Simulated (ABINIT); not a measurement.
# ReSe2 (P1) in ABINIT: single point with PBE

Aim: the single point of ReSe2 with PBE.

Everything below comes from runs of ABINIT 10.8.3 (patched build). Logs are shortened: lines on timing, memory, paths and dates and some standing lists are left out, and cuts for length are marked. The log counts tension as positive stress, the text compression.

### 1 The cell of the first run

The typed cell holds 12 atoms: a = 6.606 Å, b = 6.720 Å, c = 6.727 Å, α = 91.82°, β = 104.93°, γ = 118.93°.

### 2 Single point, PBE (atoms moved at random, drawn with an rms of 0.05 Å)

run.abi reads:

```
# Pseudopotentials
pp_dirpath "./"
pseudos "Re.GGA_PBE-JTH.xml, Se.GGA_PBE-JTH.xml"

# Structure
acell 12.4844756423 12.698203667 12.7125655856
rprim
     1.0000000000     0.0000000000     0.0000000000
    -0.4837407091     0.8752113609     0.0000000000
    -0.2576387512    -0.1786882689     0.9495750505
ntypat 2
znucl 75 34
natom 12
typat 1 1 1 1 2 2 2 2 2 2 2 2
xred
     0.2482430000     0.6928730000     0.5050280000
     0.7533510000     0.3034440000     0.4900730000
     0.6917350000     0.6909560000     0.5040110000
     0.3035920000     0.2968820000     0.4879280000
     0.0213710000     0.8867730000     0.2935090000
     0.9901000000     0.1252150000     0.7119090000
     0.0112750000     0.6400730000     0.7812110000
     0.9885570000     0.3730130000     0.2283590000
     0.5140360000     0.6449070000     0.7781220000
     0.4735970000     0.3582190000     0.2225550000
     0.5054150000     0.8756540000     0.2892810000
     0.4849270000     0.1149550000     0.7004660000
chkprim 0
chksymtnons 0
tolsym 1.0e-6

# Plane-wave basis
ecut 22.0
pawecutdg 44.0
pawxcdev 0

# k points
kptopt 1
ngkpt 5 5 4
nshiftk 1
shiftk 0.0 0.0 0.0

# Exchange and correlation
ixc 11

# Bands and occupations
nband 65
occopt 3
tsmear 0.00183747

# SCF cycle
nstep 100
tolvrs 1.0e-9

# Output
iomode 3
prtwf 0
prtden 0
prteig 0
prtebands 0
```

Potentials or basis: JTH PAW PBE v2.0.

Run with:

```bash
abinit run.abi > log 2>&1
```

run.abo:

```text
.Version 10.8.3 of ABINIT
 Symmetries : space group P1 (#  1); Bravais aP (primitive triclinic)
================================================================================
 Values of the parameters that define the memory need of the present run
     intxc =       0    ionmov =       0      iscf =      17    lmnmax =      18
     lnmax =       6     mgfft =      54  mpssoang =       3    mqgrid =    3605
     natom =      12  nloc_mem =       2    nspden =       1   nspinor =       1
    nsppol =       1      nsym =       1    n1xccc =       1    ntypat =       2
    occopt =       3   xclevel =       2
       mpw =        8281          nfft =      157464          nkpt =          51
 PAW method is used; the additional fine FFT grid is defined by:
   mgfftf=        80    nfftf =    512000
================================================================================
================================================================================

--------------------------------------------------------------------------------
------------- Echo of variables that govern the present computation ------------
--------------------------------------------------------------------------------
 -outvars: echo values of preprocessed input variables --------
            acell      1.2484475642E+01  1.2698203667E+01  1.2712565586E+01 Bohr
              amu      1.86207000E+02  7.89600000E+01
          chkprim           0
      chksymtnons           0
             ecut      2.20000000E+01 Hartree
                       outvar_i_n : Printing only first  50 k-points.
              ixc          11
                       outvar_i_n : Printing only first  50 k-points.
         kptrlatt        5    0    0      0    5    0      0    0    4
          kptrlen      5.08502623E+01
            natom          12
            nband          65
            ngfft          54      54      54
          ngfftdg          80      80      80
             nkpt          51
            nstep         100
             nsym           1
           ntypat           2
                       prtocc : prtvol=0, do not print more k-points.
           occopt           3
        pawecutdg      4.40000000E+01 Hartree
         pawxcdev           0
           prtden           0
        prtebands           0
           prteig           0
            prtwf           0
            rprim      1.0000000000E+00  0.0000000000E+00  0.0000000000E+00
                      -4.8374070910E-01  8.7521136090E-01  0.0000000000E+00
                      -2.5763875120E-01 -1.7868826890E-01  9.4957505050E-01
          spgroup           1
           tolsym      1.00000000E-06
           tolvrs      1.00000000E-09
           tsmear      1.83747000E-03 Hartree
            typat      1  1  1  1  2  2  2  2  2  2  2  2
           useylm           1
                       outvars : Printing only first  50 k-points.
           xangst     -1.4875050099E+00  3.4677549145E+00  3.2261094076E+00
                       3.1412669328E+00  1.1954725881E+00  3.1305771476E+00
                       1.4504188306E+00  3.4577034097E+00  3.2196128306E+00
                       1.9498185845E-01  1.1594594489E+00  3.1168749277E+00
                      -3.2500133045E+00  4.8623554458E+00  1.8749299962E+00
                       4.9002070573E+00 -1.1936746515E-01  4.5476613618E+00
                      -3.3600822715E+00  2.8252426306E+00  4.9903612401E+00
                       4.9226176793E+00  1.9192117634E+00  1.4587530161E+00
                      -4.8951041362E-02  2.8573849238E+00  4.9706287660E+00
                       1.5786824102E+00  1.8391840343E+00  1.4216771727E+00
                      -8.7059048838E-03  4.8020461848E+00  1.8479216113E+00
                       1.6159650807E+00 -1.6595193927E-01  4.4745636921E+00
            xcart     -2.8109770797E+00  6.5531070602E+00  6.0964632325E+00
                       5.9361341913E+00  2.2591157825E+00  5.9159334249E+00
                       2.7408943578E+00  6.5341124690E+00  6.0841864813E+00
                       3.6846231199E-01  2.1910608125E+00  5.8900399821E+00
                      -6.1416350511E+00  9.1885201193E+00  3.5431041980E+00
                       9.2600492985E+00 -2.2557181748E-01  8.5938344872E+00
                      -6.3496352536E+00  5.3389348111E+00  9.4304160132E+00
                       9.3023992364E+00  3.6267846104E+00  2.7566436857E+00
                      -9.2504061751E-02  5.3996749422E+00  9.3931270413E+00
                       2.9832773951E+00  3.4755541199E+00  2.6865804959E+00
                      -1.6451775909E-02  9.0745521333E+00  3.4920657476E+00
                       3.0537314315E+00 -3.1360371529E-01  8.4556999109E+00
             xred      2.4824300000E-01  6.9287300000E-01  5.0502800000E-01
[... 238 lines left out ...]
   10      1.12880299597709     1.11917159073660    -3.71746982427129
   11      0.07602448138151     1.35586649424051    -1.61414428086916
   12      0.58937832064912    -1.08742712391592     2.00336010017540
 frms,max,avg= 1.3369572E+00 3.7174698E+00  -1.848E-06  1.402E-05 -3.340E-05 e/A
 length scales= 12.484475642300 12.698203667000 12.712565585600 bohr
              =  6.606499995497  6.719599995423  6.727199995445 angstroms
 Fermi (or HOMO) energy (hartree) =   0.14321   Average Vxc (hartree)=  -0.39907
 Eigenvalues (hartree) for nkpt=  51  k points:
 kpt#   1, nband= 65, wtk=  0.01000, kpt=  0.0000  0.0000  0.0000 (reduced coord)
  -2.82970   -2.82775   -2.82706   -2.82651   -1.43833   -1.43592   -1.43308   -1.42984
  -1.42873   -1.42732   -1.42594   -1.42515   -1.42350   -1.42272   -1.42071   -1.41657
  -0.44129   -0.39131   -0.37940   -0.36888   -0.36223   -0.35707   -0.34112   -0.33490
  -0.14039   -0.13486   -0.13163   -0.13081   -0.07738   -0.07313   -0.07180   -0.06313
  -0.05702   -0.03447   -0.02056   -0.01972   -0.01767   -0.01301   -0.00828    0.00649
   0.01088    0.02053    0.02949    0.03721    0.03870    0.05825    0.06005    0.06866
   0.07786    0.08186    0.08938    0.11444    0.11820    0.12350    0.16924    0.17810
   0.17889    0.18466    0.19350    0.20451    0.21247    0.22007    0.23606    0.24013
   0.24572
      occupation numbers for kpt#   1
   2.00000    2.00000    2.00000    2.00000    2.00000    2.00000    2.00000    2.00000
   2.00000    2.00000    2.00000    2.00000    2.00000    2.00000    2.00000    2.00000
   2.00000    2.00000    2.00000    2.00000    2.00000    2.00000    2.00000    2.00000
   2.00000    2.00000    2.00000    2.00000    2.00000    2.00000    2.00000    2.00000
   2.00000    2.00000    2.00000    2.00000    2.00000    2.00000    2.00000    2.00000
   2.00000    2.00000    2.00000    2.00000    2.00000    2.00000    2.00000    2.00000
   2.00000    2.00000    2.00000    2.00000    2.00000    1.99996    0.00000    0.00000
   0.00000    0.00000    0.00000    0.00000    0.00000    0.00000    0.00000    0.00000
   0.00000
 prteigrs : prtvol=0 or 1, do not print more k-points.

--- !EnergyTerms
iteration_state     : {dtset: 1, }
comment             : Components of total free energy in Hartree
kinetic             :  1.01448078773713E+02
hartree             :  1.47203404366099E+02
xc                  : -1.00397278756640E+02
Ewald energy        : -2.35642122710855E+02
psp_core            :  2.85402549636568E+01
local_psp           : -3.53177921801089E+02
PAW spherical_terms :  1.43581448880398E+01
internal            : -3.97667440277076E+02
'-kT*entropy'       : -3.74510996637333E-06
total_energy        : -3.97667444022186E+02
total_energy_eV     : -1.08210824167397E+04
...

--- !EnergyTermsDC
iteration_state     : {dtset: 1, }
comment             : '"Double-counting" decomposition of free energy'
band_energy         : -6.31160635419589E+01
Ewald energy        : -2.35642122710855E+02
psp_core            :  2.85402549636568E+01
xc_dc               : -1.76081434623067E+02
PAW spherical_terms :  4.86319256323191E+01
internal            : -3.97667440279904E+02
'-kT*entropy'       : -3.74510996637333E-06
total_energy_dc     : -3.97667444025014E+02
total_energy_dc_eV  : -1.08210824168167E+04
...

--- !EnergyTermsWithPAWCore
iteration_state     : {dtset: 1, }
comment             : 'Components of total free energy, including PAW core contributions'
Total energy        : -8.62114465039449E+04
Total energy DC     : -8.62114465039477E+04
Total energy (eV)   : -2.34593296964357E+06
Total energy DC (eV): -2.34593296964365E+06
...

 Cartesian components of stress tensor (hartree/bohr^3)
  sigma(1 1)= -2.01644825E-04  sigma(3 2)=  6.21723364E-05
  sigma(2 2)= -2.86562174E-04  sigma(3 1)= -1.21378030E-05
  sigma(3 3)= -3.73856406E-04  sigma(2 1)=  2.37037523E-05

-Cartesian components of stress tensor (GPa)         [Pressure=  8.4543E+00 GPa]
- sigma(1 1)= -5.93259557E+00  sigma(3 2)=  1.82917329E+00
- sigma(2 2)= -8.43095023E+00  sigma(3 1)= -3.57106492E-01
- sigma(3 3)= -1.09992352E+01  sigma(2 1)=  6.97388471E-01

== END DATASET(S) ==============================================================
================================================================================

 -outvars: echo values of variables after computation  --------
            acell      1.2484475642E+01  1.2698203667E+01  1.2712565586E+01 Bohr
           etotal     -3.9766744403E+02
            fcart     -2.1934375711E-02 -1.4705951463E-03 -8.4037212091E-04
                      -1.4866600292E-03  1.5834948050E-02  2.0039977522E-02
                       2.7696395776E-02  4.2033648983E-02  6.2286572079E-03
                      -5.4219235619E-02 -1.1793700692E-02  4.3825009083E-02
                      -6.9204861033E-03 -2.7446274129E-02 -2.6468450809E-03
                       1.7357037121E-03  4.8316252288E-03 -1.4063950121E-02
                       6.4256560626E-04  6.1831631706E-03 -2.2361432361E-02
                       4.9190735546E-03 -2.7020457339E-02 -1.2178814409E-02
                       1.4675271265E-02 -2.8137094996E-02  4.6722005731E-02
                       2.1951723270E-02  2.1764422259E-02 -7.2293278046E-02
                       1.4784407757E-03  2.6367405277E-02 -3.1390108547E-02
                       1.1461583502E-02 -2.1147090666E-02  3.8959151141E-02
            rprim      1.0000000000E+00  0.0000000000E+00  0.0000000000E+00
                      -4.8374070910E-01  8.7521136090E-01  0.0000000000E+00
                      -2.5763875120E-01 -1.7868826890E-01  9.4957505050E-01
           strten     -2.0164482486E-04 -2.8656217393E-04 -3.7385640626E-04
                       6.2172336436E-05 -1.2137802957E-05  2.3703752331E-05
           xangst     -1.4875050099E+00  3.4677549145E+00  3.2261094076E+00
                       3.1412669328E+00  1.1954725881E+00  3.1305771476E+00
                       1.4504188306E+00  3.4577034097E+00  3.2196128306E+00
                       1.9498185845E-01  1.1594594489E+00  3.1168749277E+00
                      -3.2500133045E+00  4.8623554458E+00  1.8749299962E+00
                       4.9002070573E+00 -1.1936746515E-01  4.5476613618E+00
                      -3.3600822715E+00  2.8252426306E+00  4.9903612401E+00
                       4.9226176793E+00  1.9192117634E+00  1.4587530161E+00
                      -4.8951041362E-02  2.8573849238E+00  4.9706287660E+00
                       1.5786824102E+00  1.8391840343E+00  1.4216771727E+00
                      -8.7059048838E-03  4.8020461848E+00  1.8479216113E+00
                       1.6159650807E+00 -1.6595193927E-01  4.4745636921E+00
             xred      2.4824300000E-01  6.9287300000E-01  5.0502800000E-01
                       7.5335100000E-01  3.0344400000E-01  4.9007300000E-01
                       6.9173500000E-01  6.9095600000E-01  5.0401100000E-01
                       3.0359200000E-01  2.9688200000E-01  4.8792800000E-01
                       2.1371000000E-02  8.8677300000E-01  2.9350900000E-01
                       9.9010000000E-01  1.2521500000E-01  7.1190900000E-01
                       1.1275000000E-02  6.4007300000E-01  7.8121100000E-01
                       9.8855700000E-01  3.7301300000E-01  2.2835900000E-01
                       5.1403600000E-01  6.4490700000E-01  7.7812200000E-01
                       4.7359700000E-01  3.5821900000E-01  2.2255500000E-01
                       5.0541500000E-01  8.7565400000E-01  2.8928100000E-01
                       4.8492700000E-01  1.1495500000E-01  7.0046600000E-01
 Calculation completed.
```

It took 37 min on 1 thread of Arm Neoverse V2, shared host; peak memory 0.81 GiB.

Results:

| Property | Result |
| --- | --- |
| Free energy | -10821.0824 eV |
| Pressure | 8.5 GPa |
| Largest force | 4.043 eV/Å |
| Band gap on the k mesh | 0.73 eV, indirect (least direct gap 0.86 eV) |

Forces in eV/Å, atoms in the order of the input:
```
Re  -1.128 -0.076 -0.043
Re  -0.076  0.814  1.030
Re   1.424  2.161  0.320
Re  -2.788 -0.606  2.254
Se  -0.356 -1.411 -0.136
Se   0.089  0.248 -0.723
Se   0.033  0.318 -1.150
Se   0.253 -1.389 -0.626
Se   0.755 -1.447  2.403
Se   1.129  1.119 -3.717
Se   0.076  1.356 -1.614
Se   0.589 -1.087  2.003
```

Caveat: spin-orbit coupling is left out, which moves the levels of the heavy elements; an odd mesh through Γ misses points on the zone boundary, where band edges often lie; the atomic spheres overlap.
